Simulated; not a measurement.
# NbTl3S4: input, output and frames of a trajectory

All numbers below come from DFT PBE+D3(BJ), scalar-relativistic, plane waves, PAW. Settings: plane waves to 420 eV, k-mesh 2×2×2 (shifted by 0.5, 0.5, 0.5 steps), Fermi–Dirac smearing 0.02 eV. The mesh is coarse. Spin–orbit coupling is left out, which can shift energies with elements as heavy as these. No spin polarisation.

16 atoms, starting at 1.00 times the perfect crystal's volume (space group I-43m, the cell as given, not relaxed at this level); Langevin thermostat at 200 K (friction 0.05 fs⁻¹), fixed cell; 17 steps of 6 fs. The run is short and not equilibrated. The time step is on the long side.

Self-consistency was reached.

The run took 91 s on 4 threads of Intel(R) Xeon(R) Platinum 8259CL CPU @ 2.50GHz (Skylake/Cascade Lake), on a shared host, peak memory 1.2 GiB.

Command:
```bash
dft run input.yaml --threads 4 --pin off --max-ram 5120MiB --backend cpu --events-out ev --progress --plain --runs-dir out
```

Input:
```yaml
crystal:
  lattice:
    - [7.74081924, 0.0, 0.0]
    - [0.0, 7.74081924, 0.0]
    - [0.0, 0.0, 7.74081924]
  atoms:
    - { symbol: Nb, position: [0.0, 0.0, 0.0] }
    - { symbol: Nb, position: [0.5, 0.5, 0.5] }
    - { symbol: Tl, position: [0.5, 0.0, 0.0] }
    - { symbol: Tl, position: [0.0, 0.5, 0.5] }
    - { symbol: Tl, position: [0.0, 0.5, 0.0] }
    - { symbol: Tl, position: [0.5, 0.0, 0.5] }
    - { symbol: Tl, position: [0.0, 0.0, 0.5] }
    - { symbol: Tl, position: [0.5, 0.5, 0.0] }
    - { symbol: S, position: [0.828914615, 0.171085385, 0.171085385] }
    - { symbol: S, position: [0.328914615, 0.671085385, 0.671085385] }
    - { symbol: S, position: [0.171085385, 0.828914615, 0.171085385] }
    - { symbol: S, position: [0.671085385, 0.328914615, 0.671085385] }
    - { symbol: S, position: [0.171085385, 0.171085385, 0.828914615] }
    - { symbol: S, position: [0.671085385, 0.671085385, 0.328914615] }
    - { symbol: S, position: [0.328914615, 0.328914615, 0.328914615] }
    - { symbol: S, position: [0.828914615, 0.828914615, 0.828914615] }
basis:
  ecutwfc: 420
kpoints:
  mp_grid: { grid: [2, 2, 2], shift: [0.5, 0.5, 0.5] }
hamiltonian:
  xc: pbe
  dispersion: d3bj
scf:
  occupations: { method: fermi_dirac, width: 0.02 }
  lower_state_search: "off"
  convergence: { dr2_threshold: 1.0e-07 }
output:
  forces: true
  stress: true
md:
  timestep: 6.0
  n_steps: 17
  ensemble: nvt_langevin
  temperature: 200.0
  initial_velocities: maxwell_boltzmann
  seed: 45151
  friction: 0.05
```

Output (its end):
```
...
md step    17: t =   102.00 fs T =   193.7 K  F+E_penalty+E_count = -85001.11137554 eV  E_kin = 0.400628 eV  P_inst = 0.2336 GPa (6 SCF iters, 3 dispersion substeps)
SCF converged after 6 iterations
Free energy (F): -85001.111376 eV
Harris-Foulkes:  -85001.111376 eV  (|F-HF|=1.53e-8)
Internal energy: -85001.111376 eV  (E = F + TS)
E sigma→0 (E₀):  -85001.111376 eV
Fermi energy:    6.335968 eV
--- Per-component energies (eV) ---
  E_band       = -683.266388
  E_kinetic    = 3627.767893
  E_local      = -10212.349983  (includes V_loc(G=0)·N_el)
  E_nonlocal   = 2373.550082
  E_hartree    = 3687.025836
  E_xc         = -2510.989801
  E_vxc        = -1973.317613  (∫ρ·V_xc dr)
  E_paw        = -71922.553526  (= ΣΔE_a)
  E_vpaw       = -1872.969581  (= ΣTr[D̂ρ^β])
  E_aug_tail   = 0.000227  (compensation charges beyond the density's cutoff)
  E_ewald      = -10038.947130
  E_disp       = -4.614974  (pairwise vdW)
  E_smearing   = -0.000000  (= −TS)
  E_closure    = -0.000000  (closes the sum)
  Σ components = -85001.111376   (vs F -85001.111376, Δ=0.00e0)
--- Forces (eV/Å), atoms counted from 1 ---
  atom   1  Nb    -0.49762567    -0.03818859    -0.22781086
  atom   2  Nb     0.34138196    -0.57221828     0.57179638
  atom   3  Tl     0.07239622     0.05360295    -0.08899544
  atom   4  Tl     0.00151719    -0.04191944    -0.08608047
  atom   5  Tl     0.01346917    -0.12676598     0.16381815
  atom   6  Tl     0.14733188     0.02336228     0.10762312
  atom   7  Tl    -0.18915677     0.04626474     0.24733583
  atom   8  Tl     0.05789016    -0.01420376    -0.06975385
  atom   9  S     -0.18033800     0.56082105     0.37254739
  atom  10  S     -0.05799742     0.20252837    -0.08790654
  atom  11  S      0.15764339    -0.49387171    -0.22084925
  atom  12  S     -0.16082226     0.05961428    -0.07306851
  atom  13  S      0.52478107     0.28727852    -0.23470971
  atom  14  S     -0.14157043     0.22477236    -0.13708491
  atom  15  S     -0.26599971     0.13878894    -0.15289601
  atom  16  S      0.17708601    -0.30983474    -0.08397191
  max |Σ_I F_I| component: 3.10e-5 eV/Å
--- Stress (GPa, compression-positive) ---
       -0.157357      -0.036182      -0.321786
       -0.036182       0.627554       0.018132
       -0.321786       0.018132      -0.046127
  P = ⅓ Tr σ = 0.1414 GPa (1.414 kbar)
--- MD trajectory: 17 steps, t = 0.0 → 102.0 fs ---
  final state: T = 193.7 K   F+E_penalty+E_count = -85001.11137554 eV   E_kin = 0.400628 eV
```

Frames along the run (Å, eV/Å; dE is the potential energy from the first frame):

```xyz
16
Lattice="7.741 0.000 0.000 0.000 7.741 0.000 0.000 0.000 7.741" Properties=species:S:1:pos:R:3:forces:R:3 pbc="T T T" time_fs=0.00 dE_eV=0.0000 T_K=188
Nb    0.000    0.000    0.000    0.000    0.000    0.000
Nb    3.870    3.870    3.870    0.000    0.000    0.000
Tl    3.870    0.000    0.000    0.000    0.000    0.000
Tl    0.000    3.870    3.870    0.000    0.000    0.000
Tl    0.000    3.870    0.000    0.000    0.000    0.000
Tl    3.870    0.000    3.870    0.000    0.000    0.000
Tl    0.000    0.000    3.870    0.000    0.000    0.000
Tl    3.870    3.870    0.000    0.000    0.000    0.000
S     6.416    1.324    1.324    0.054   -0.054   -0.054
S     2.546    5.195    5.195    0.054   -0.054   -0.054
S     1.324    6.416    1.324   -0.054    0.054   -0.054
S     5.195    2.546    5.195   -0.054    0.054   -0.054
S     1.324    1.324    6.416   -0.054   -0.054    0.054
S     5.195    5.195    2.546   -0.054   -0.054    0.054
S     2.546    2.546    2.546    0.054    0.054    0.054
S     6.416    6.416    6.416    0.054    0.054    0.054
16
Lattice="7.741 0.000 0.000 0.000 7.741 0.000 0.000 0.000 7.741" Properties=species:S:1:pos:R:3:forces:R:3 pbc="T T T" time_fs=6.00 dE_eV=0.0072 T_K=164
Nb   -0.001    0.000    0.000    0.187   -0.019   -0.070
Nb    3.873    3.878    3.877   -0.062   -0.085   -0.297
Tl    3.873   -0.002   -0.004   -0.016    0.022    0.015
Tl    0.003    3.865    3.869    0.009   -0.001    0.013
Tl   -0.002    3.868   -0.008    0.010    0.000    0.028
Tl    3.865   -0.004    3.874    0.008    0.019   -0.030
Tl    0.000    0.002    3.863    0.003   -0.023    0.021
Tl    3.869    3.881    0.000    0.001   -0.010    0.023
S     6.431    1.302    1.345   -0.038    0.055   -0.042
S     2.569    5.209    5.199   -0.061    0.006    0.025
S     1.332    6.432    1.332   -0.074    0.027   -0.083
S     5.169    2.542    5.195    0.080   -0.022    0.058
S     1.329    1.330    6.409   -0.135   -0.127    0.117
S     5.212    5.186    2.547   -0.086   -0.037    0.079
S     2.549    2.549    2.539    0.109    0.124    0.136
S     6.407    6.409    6.434    0.066    0.071    0.007
16
Lattice="7.741 0.000 0.000 0.000 7.741 0.000 0.000 0.000 7.741" Properties=species:S:1:pos:R:3:forces:R:3 pbc="T T T" time_fs=18.00 dE_eV=0.0723 T_K=172
Nb    0.004   -0.006    0.006    0.501    0.297    0.083
Nb    3.882    3.898    3.884   -0.101   -0.671   -1.066
Tl    3.873   -0.007   -0.011   -0.036    0.089    0.040
Tl    0.007    3.852    3.870    0.028   -0.011    0.010
Tl   -0.013    3.872   -0.016    0.050   -0.044    0.073
Tl    3.858   -0.015    3.871    0.007    0.091   -0.060
Tl    0.002    0.004    3.854    0.002   -0.062    0.030
Tl    3.880    3.891    0.001   -0.028   -0.051    0.084
S     6.444    1.285    1.378   -0.016    0.025   -0.164
S     2.590    5.187    5.196   -0.348    0.349    0.322
S     1.365    6.437    1.341   -0.193    0.067   -0.183
S     5.145    2.546    5.194    0.212   -0.080    0.159
S     1.321    1.337    6.376   -0.270   -0.306    0.314
S     5.248    5.187    2.543   -0.190   -0.060    0.177
S     2.522    2.542    2.533    0.409    0.415    0.383
S     6.396    6.409    6.487   -0.026   -0.048   -0.202
16
Lattice="7.741 0.000 0.000 0.000 7.741 0.000 0.000 0.000 7.741" Properties=species:S:1:pos:R:3:forces:R:3 pbc="T T T" time_fs=24.00 dE_eV=0.1139 T_K=151
Nb    0.007   -0.015    0.009    0.480    0.447    0.119
Nb    3.889    3.910    3.883   -0.255   -1.073   -1.233
Tl    3.878   -0.009   -0.015   -0.045    0.124    0.040
Tl    0.011    3.840    3.877    0.046   -0.012   -0.006
Tl   -0.017    3.874   -0.016    0.062   -0.071    0.083
Tl    3.854   -0.023    3.866    0.002    0.134   -0.047
Tl   -0.001    0.006    3.854   -0.001   -0.084    0.021
Tl    3.884    3.895    0.001   -0.034   -0.083    0.102
S     6.452    1.285    1.384   -0.007   -0.012   -0.196
S     2.591    5.159    5.208   -0.433    0.507    0.393
S     1.377    6.435    1.336   -0.182    0.033   -0.150
S     5.149    2.559    5.189    0.233   -0.103    0.183
S     1.298    1.332    6.358   -0.222   -0.307    0.349
S     5.257    5.185    2.544   -0.134    0.025    0.119
S     2.513    2.525    2.532    0.552    0.589    0.487
S     6.391    6.409    6.499   -0.063   -0.114   -0.264
16
Lattice="7.741 0.000 0.000 0.000 7.741 0.000 0.000 0.000 7.741" Properties=species:S:1:pos:R:3:forces:R:3 pbc="T T T" time_fs=36.00 dE_eV=0.1631 T_K=221
Nb    0.024   -0.039    0.007    0.273    0.908    0.644
Nb    3.906    3.926    3.863   -0.633   -1.436   -0.496
Tl    3.879   -0.012   -0.031   -0.023    0.158    0.035
Tl    0.019    3.827    3.892    0.079   -0.012   -0.040
Tl   -0.020    3.891   -0.016    0.059   -0.141    0.090
Tl    3.843   -0.032    3.856    0.025    0.173    0.001
Tl    0.000    0.010    3.845   -0.031   -0.108   -0.015
Tl    3.881    3.891   -0.001   -0.022   -0.132    0.075
S     6.456    1.287    1.387    0.131   -0.183   -0.330
S     2.569    5.125    5.250   -0.107    0.326    0.005
S     1.398    6.422    1.341   -0.103   -0.051   -0.098
S     5.192    2.579    5.181   -0.004    0.079   -0.017
S     1.238    1.300    6.330    0.100   -0.088    0.230
S     5.272    5.173    2.536   -0.005    0.202   -0.046
S     2.525    2.486    2.549    0.631    0.795    0.480
S     6.414    6.438    6.494   -0.369   -0.491   -0.518
16
Lattice="7.741 0.000 0.000 0.000 7.741 0.000 0.000 0.000 7.741" Properties=species:S:1:pos:R:3:forces:R:3 pbc="T T T" time_fs=42.00 dE_eV=0.1999 T_K=192
Nb    0.031   -0.045    0.006    0.006    0.853    1.000
Nb    3.909    3.927    3.852   -0.726   -1.385   -0.086
Tl    3.882   -0.019   -0.041   -0.014    0.165    0.044
Tl    0.020    3.826    3.896    0.093    0.001   -0.050
Tl   -0.019    3.898   -0.016    0.041   -0.145    0.087
Tl    3.840   -0.026    3.852    0.046    0.154    0.021
Tl    0.004    0.010    3.840   -0.058   -0.117   -0.042
Tl    3.879    3.886   -0.006    0.000   -0.148    0.063
S     6.456    1.288    1.386    0.170   -0.218   -0.348
S     2.568    5.122    5.278    0.064    0.169   -0.248
S     1.394    6.415    1.352   -0.032   -0.078   -0.093
S     5.218    2.590    5.172   -0.137    0.138   -0.094
S     1.197    1.280    6.326    0.412    0.185    0.007
S     5.279    5.168    2.535    0.001    0.235   -0.100
S     2.536    2.468    2.558    0.602    0.842    0.439
S     6.420    6.460    6.483   -0.467   -0.651   -0.600
16
Lattice="7.741 0.000 0.000 0.000 7.741 0.000 0.000 0.000 7.741" Properties=species:S:1:pos:R:3:forces:R:3 pbc="T T T" time_fs=48.00 dE_eV=0.2281 T_K=181
Nb    0.034   -0.048    0.011   -0.360    0.657    0.956
Nb    3.908    3.925    3.839   -0.767   -1.257    0.327
Tl    3.882   -0.022   -0.050   -0.004    0.162    0.044
Tl    0.027    3.824    3.900    0.091    0.014   -0.047
Tl   -0.019    3.905   -0.015    0.019   -0.140    0.077
Tl    3.840   -0.021    3.848    0.071    0.127    0.042
Tl    0.008    0.008    3.832   -0.081   -0.119   -0.032
Tl    3.877    3.882   -0.011    0.015   -0.149    0.039
S     6.450    1.284    1.386    0.203   -0.231   -0.347
S     2.568    5.132    5.298    0.214   -0.001   -0.483
S     1.389    6.413    1.368    0.023   -0.093   -0.098
S     5.235    2.605    5.169   -0.254    0.167   -0.174
S     1.167    1.270    6.324    0.598    0.332   -0.094
S     5.291    5.161    2.538   -0.014    0.249   -0.154
S     2.541    2.450    2.566    0.566    0.866    0.382
S     6.409    6.477    6.459   -0.320   -0.585   -0.439
16
Lattice="7.741 0.000 0.000 0.000 7.741 0.000 0.000 0.000 7.741" Properties=species:S:1:pos:R:3:forces:R:3 pbc="T T T" time_fs=60.00 dE_eV=0.2101 T_K=149
Nb    0.037   -0.044    0.046   -0.706   -0.077   -0.476
Nb    3.893    3.913    3.832   -0.233   -0.629    0.339
Tl    3.877   -0.024   -0.049    0.029    0.134   -0.022
Tl    0.043    3.821    3.908    0.034    0.054   -0.052
Tl   -0.017    3.918   -0.018   -0.018   -0.106    0.066
Tl    3.847   -0.020    3.837    0.112    0.049    0.090
Tl    0.013    0.004    3.826   -0.119   -0.128    0.084
Tl    3.879    3.887   -0.016    0.042   -0.149    0.023
S     6.432    1.233    1.363   -0.037    0.125    0.047
S     2.578    5.122    5.308    0.083    0.060   -0.453
S     1.398    6.433    1.404    0.079   -0.094   -0.073
S     5.248    2.640    5.148   -0.186   -0.069   -0.003
S     1.141    1.272    6.310    0.557    0.183    0.170
S     5.307    5.144    2.525   -0.189    0.151   -0.070
S     2.560    2.452    2.601    0.232    0.569    0.054
S     6.369    6.488    6.400    0.321   -0.073    0.274
16
Lattice="7.741 0.000 0.000 0.000 7.741 0.000 0.000 0.000 7.741" Properties=species:S:1:pos:R:3:forces:R:3 pbc="T T T" time_fs=66.00 dE_eV=0.2437 T_K=193
Nb    0.039   -0.042    0.064   -0.619   -0.319   -1.263
Nb    3.893    3.908    3.832   -0.227   -0.168    0.107
Tl    3.870   -0.031   -0.046    0.042    0.118   -0.060
Tl    0.048    3.825    3.910    0.026    0.061   -0.056
Tl   -0.015    3.923   -0.021   -0.026   -0.097    0.071
Tl    3.850   -0.019    3.834    0.105    0.018    0.098
Tl    0.013    0.003    3.827   -0.122   -0.116    0.154
Tl    3.882    3.890   -0.014    0.045   -0.144    0.020
S     6.424    1.198    1.346   -0.307    0.436    0.372
S     2.578    5.113    5.308    0.025    0.113   -0.396
S     1.401    6.454    1.418    0.181   -0.194    0.033
S     5.234    2.654    5.132    0.077   -0.324    0.250
S     1.143    1.277    6.312    0.497    0.087    0.280
S     5.310    5.142    2.511   -0.234    0.104   -0.008
S     2.569    2.474    2.598    0.079    0.377   -0.072
S     6.364    6.493    6.377    0.457    0.049    0.470
16
Lattice="7.741 0.000 0.000 0.000 7.741 0.000 0.000 0.000 7.741" Properties=species:S:1:pos:R:3:forces:R:3 pbc="T T T" time_fs=78.00 dE_eV=0.3867 T_K=146
Nb    0.044   -0.053    0.085   -0.225   -0.287   -2.381
Nb    3.905    3.908    3.828   -0.549    0.834   -0.445
Tl    3.864   -0.038   -0.034    0.042    0.086   -0.100
Tl    0.051    3.829    3.905    0.054    0.049   -0.055
Tl   -0.009    3.925   -0.020   -0.014   -0.116    0.074
Tl    3.846   -0.010    3.834    0.087   -0.032    0.102
Tl    0.008   -0.002    3.820   -0.119   -0.066    0.298
Tl    3.891    3.886   -0.017    0.043   -0.111    0.010
S     6.435    1.148    1.327   -0.817    0.944    0.860
S     2.575    5.095    5.294   -0.085    0.240   -0.217
S     1.390    6.497    1.457    0.472   -0.508    0.251
S     5.195    2.675    5.092    0.853   -1.019    0.974
S     1.176    1.289    6.323    0.297   -0.148    0.461
S     5.324    5.142    2.491   -0.197    0.130   -0.002
S     2.614    2.521    2.577   -0.304   -0.056   -0.358
S     6.373    6.492    6.364    0.460    0.059    0.527
16
Lattice="7.741 0.000 0.000 0.000 7.741 0.000 0.000 0.000 7.741" Properties=species:S:1:pos:R:3:forces:R:3 pbc="T T T" time_fs=84.00 dE_eV=0.3867 T_K=198
Nb    0.056   -0.063    0.079   -0.336   -0.172   -2.179
Nb    3.909    3.916    3.823   -0.468    0.993   -0.348
Tl    3.862   -0.035   -0.031    0.061    0.070   -0.094
Tl    0.052    3.831    3.907    0.051    0.027   -0.053
Tl   -0.007    3.924   -0.019   -0.006   -0.130    0.087
Tl    3.839   -0.002    3.831    0.102   -0.040    0.104
Tl    0.007   -0.007    3.813   -0.141   -0.034    0.320
Tl    3.892    3.885   -0.017    0.049   -0.082   -0.010
S     6.439    1.142    1.319   -0.740    0.886    0.787
S     2.570    5.106    5.285   -0.069    0.224   -0.208
S     1.390    6.509    1.480    0.506   -0.554    0.202
S     5.182    2.676    5.091    0.910   -1.061    1.020
S     1.199    1.286    6.338    0.289   -0.146    0.384
S     5.343    5.143    2.495   -0.210    0.149   -0.018
S     2.641    2.534    2.567   -0.455   -0.180   -0.453
S     6.375    6.484    6.373    0.457    0.049    0.460
16
Lattice="7.741 0.000 0.000 0.000 7.741 0.000 0.000 0.000 7.741" Properties=species:S:1:pos:R:3:forces:R:3 pbc="T T T" time_fs=96.00 dE_eV=0.2571 T_K=281
Nb    0.061   -0.070    0.051   -0.689    0.027   -0.759
Nb    3.909    3.949    3.804    0.269   -0.185    0.470
Tl    3.857   -0.028   -0.019    0.090    0.059   -0.089
Tl    0.055    3.827    3.919    0.005   -0.026   -0.072
Tl   -0.011    3.913   -0.015    0.006   -0.134    0.151
Tl    3.821    0.026    3.831    0.140    0.012    0.110
Tl   -0.001   -0.020    3.798   -0.198    0.038    0.278
Tl    3.889    3.879   -0.025    0.065   -0.041   -0.065
S     6.389    1.135    1.307   -0.219    0.538    0.391
S     2.567    5.132    5.245   -0.111    0.259   -0.109
S     1.421    6.561    1.513    0.314   -0.539   -0.095
S     5.202    2.644    5.126    0.097   -0.217    0.204
S     1.224    1.267    6.380    0.460    0.135   -0.054
S     5.360    5.163    2.523   -0.143    0.250   -0.149
S     2.663    2.540    2.542   -0.403   -0.026   -0.326
S     6.367    6.484    6.414    0.319   -0.151    0.115
16
Lattice="7.741 0.000 0.000 0.000 7.741 0.000 0.000 0.000 7.741" Properties=species:S:1:pos:R:3:forces:R:3 pbc="T T T" time_fs=102.00 dE_eV=0.2450 T_K=194
Nb    0.055   -0.072    0.038   -0.498   -0.038   -0.228
Nb    3.914    3.957    3.803    0.341   -0.572    0.572
Tl    3.858   -0.025   -0.013    0.072    0.054   -0.089
Tl    0.058    3.828    3.924    0.002   -0.042   -0.086
Tl   -0.012    3.905   -0.009    0.013   -0.127    0.164
Tl    3.810    0.039    3.833    0.147    0.023    0.108
Tl   -0.013   -0.024    3.793   -0.189    0.046    0.247
Tl    3.885    3.875   -0.032    0.058   -0.014   -0.070
S     6.376    1.127    1.300   -0.180    0.561    0.373
S     2.560    5.150    5.220   -0.058    0.203   -0.088
S     1.439    6.577    1.517    0.158   -0.494   -0.221
S     5.216    2.631    5.149   -0.161    0.060   -0.073
S     1.233    1.255    6.393    0.525    0.287   -0.235
S     5.361    5.176    2.529   -0.142    0.225   -0.137
S     2.666    2.539    2.526   -0.266    0.139   -0.153
S     6.365    6.488    6.430    0.177   -0.310   -0.084
```